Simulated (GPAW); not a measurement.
# InTe: single point with PBE

Crystal: InTe.

```
Te In
1.0
     3.88236    0.00000    0.00000
     0.00000    3.88236    0.00000
     0.00000    0.00000    3.88236
Te In
1 1
Direct
  0.50000 0.50000 0.50000
  0.00000 0.00000 0.00000
```

The cell comes from a database or a generator and needn't be the stable form of this composition.

```
Program             : GPAW 26.7.0
Task                : single point
Functional          : PBE
Potentials or basis : GPAW PAW data sets (gpaw-data 1.2.1)
Cutoff              : 500 eV
Basis               : pw
k mesh              : 6 × 6 × 6
Occupations         : fermi-dirac, width 0.05 eV
Spin                : no spin polarisation
```

- Pressure: -0.8 GPa
- Band gap on the k mesh: none (metal or under the smearing width)

Levels at points of the mesh, in eV from the Fermi level:
```
           k point  band 6  band 7  band 8  band 9  band 10  band 11  band 12  band 13
(0.00, 0.00, 0.00)  -12.06   -3.25   -1.32   -1.32    -1.32     4.20     4.20     7.12
(0.50, 0.00, 0.00)  -11.09   -6.72   -0.08   -0.08     1.44     1.45     3.80     3.80
(0.50, 0.50, 0.00)  -10.23   -4.36   -4.36   -4.00     0.35     5.00     5.00     5.51
(0.50, 0.50, 0.50)   -9.82   -2.65   -2.65   -2.65    -2.38    -0.10    -0.10    -0.10
```

Run time: 9.7 s on 1 thread of Arm Neoverse V1, with other jobs on the host, peak memory 0.14 GiB.

Caveat: the cutoff is short for stress and forces, so pressures can be off by a GPa or more. Spin-orbit coupling is left out, which matters for the levels of Te.
